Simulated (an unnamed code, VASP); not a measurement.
## Two plane-wave programs on GeSe

The input INCAR:

```
ALGO = Fast
EDIFF = 1E-7
ENCUT = 520
ISIF = 2
ISMEAR = -1
LASPH = T
LCHARG = F
LREAL = F
LWAVE = F
NELM = 100
PREC = Accurate
SIGMA = 0.05
```

KPOINTS

```
k-points
0
Gamma
  3 7 6
```

Contents of POSCAR:

```
GeSe
1.0
   10.7900000000      0.0000000000      0.0000000000
    0.0000000000      3.8200000000      0.0000000000
    0.0000000000      0.0000000000      4.3800000000
Se Ge
4 4
Direct
    0.1480000000      0.2500000000      0.5030000000
    0.6480000000      0.2500000000      0.9970000000
    0.3520000000      0.7500000000      0.0030000000
    0.8520000000      0.7500000000      0.4970000000
    0.8790000000      0.2500000000      0.1060000000
    0.3790000000      0.2500000000      0.3940000000
    0.6210000000      0.7500000000      0.6060000000
    0.1210000000      0.7500000000      0.8940000000
```

The input KPOINTS_OPT:

```
path GXSYGZURTZ,YT,UX,SR
15
line-mode
reciprocal
 0.0000000000  0.0000000000  0.0000000000  G
 0.0000000000  0.5000000000  0.0000000000  X

 0.0000000000  0.5000000000  0.0000000000  X
 0.0000000000  0.5000000000  0.5000000000  S

 0.0000000000  0.5000000000  0.5000000000  S
 0.0000000000  0.0000000000  0.5000000000  Y

 0.0000000000  0.0000000000  0.5000000000  Y
 0.0000000000  0.0000000000  0.0000000000  G

 0.0000000000  0.0000000000  0.0000000000  G
 0.5000000000  0.0000000000  0.0000000000  Z

 0.5000000000  0.0000000000  0.0000000000  Z
 0.5000000000  0.5000000000  0.0000000000  U

 0.5000000000  0.5000000000  0.0000000000  U
 0.5000000000  0.5000000000  0.5000000000  R

 0.5000000000  0.5000000000  0.5000000000  R
 0.5000000000  0.0000000000  0.5000000000  T

 0.5000000000  0.0000000000  0.5000000000  T
 0.5000000000  0.0000000000  0.0000000000  Z

 0.0000000000  0.0000000000  0.5000000000  Y
 0.5000000000  0.0000000000  0.5000000000  T

 0.5000000000  0.5000000000  0.0000000000  U
 0.0000000000  0.5000000000  0.0000000000  X

 0.0000000000  0.5000000000  0.5000000000  S
 0.5000000000  0.5000000000  0.5000000000  R
```

File input.yaml:

```yaml
crystal:
  lattice:
    - [10.79, 0.0, 0.0]
    - [0.0, 3.82, 0.0]
    - [0.0, 0.0, 4.38]
  atoms:
    - { symbol: Se, position: [0.148, 0.25, 0.503] }
    - { symbol: Se, position: [0.648, 0.25, 0.997] }
    - { symbol: Se, position: [0.352, 0.75, 0.003] }
    - { symbol: Se, position: [0.852, 0.75, 0.497] }
    - { symbol: Ge, position: [0.879, 0.25, 0.106] }
    - { symbol: Ge, position: [0.379, 0.25, 0.394] }
    - { symbol: Ge, position: [0.621, 0.75, 0.606] }
    - { symbol: Ge, position: [0.121, 0.75, 0.894] }
hamiltonian:
  xc: lda
  pseudopotentials: { kind: paw }
kpoints:
  mp_grid: { grid: [3, 7, 6] }
  band_path:
    path:
      - [[0.0, 0.0, 0.0], [0.0, 0.5, 0.0], [0.0, 0.5, 0.5], [0.0, 0.0, 0.5], [0.0, 0.0, 0.0], [0.5, 0.0, 0.0], [0.5, 0.5, 0.0], [0.5, 0.5, 0.5], [0.5, 0.0, 0.5], [0.5, 0.0, 0.0]]
      - [[0.0, 0.0, 0.5], [0.5, 0.0, 0.5]]
      - [[0.5, 0.5, 0.0], [0.0, 0.5, 0.0]]
      - [[0.0, 0.5, 0.5], [0.5, 0.5, 0.5]]
    npoints: 10
scf:
  occupations: { method: fermi_dirac, width: 0.05 }
  n_extra_bands: 20
output:
  forces: true
  stress: true
  eigenvalues: true
  fatbands: true
  write_density: true
  write_potential: true
  elf: true
  volumetric_format: npy
```

Alike in both runs: task band structure; functional LDA; k mesh 3 × 7 × 6; occupations fermi-dirac, width 0.05 eV; no spin polarisation.

```csv
,VASP,unnamed code
version,VASP 6.6.1,unnamed code
potentials or method,"VASP PAW LDA potentials, release 64 (Se, Ge_d)",unnamed-code PAW
plane-wave cutoff (eV),520,420
valence electrons in the cell,80,120
```

VASP gave:

```
gap on the k mesh at the Fermi level (eV)       : 0.57
least direct gap on the mesh (eV)               : 0.67
gap along the band path (eV)                    : 0.57
pressure (GPa)                                  : -1.5
largest component of the traceless stress (GPa) : 0.64
rms of the force components (eV/Å)              : 0.081
```

Problem. Estimate the unnamed code's values.

Solution. gap on the k mesh at the Fermi level (eV): 0.58; least direct gap on the mesh (eV): 0.69; gap along the band path (eV): 0.59; pressure (GPa): -1.7; largest component of the traceless stress (GPa): 0.62; rms of the force components (eV/Å): 0.079.

Atom by atom the forces differ by 0.017 eV/Å (rms over components). The two sets of potentials don't hold the same shells in valence.

Caveats: the PAW data sets come from PBE, with cores solved anew for the run's functional, which leaves a small shift of forces and pressure (unnamed code).

Cost of the runs:

- unnamed code: 28 s of wall time on 4 threads of an Intel Xeon at 2.7 GHz, started by `dft run input.yaml --threads 4 --pin off --max-ram 11264MiB --backend cpu --events-out ev --progress --plain --runs-dir out`.

Each time is that of a single run on a host shared with other jobs, which can slow it. A run may also have computed things that aren't shown. The unnamed code was a development build. These times show the scale of the cost.
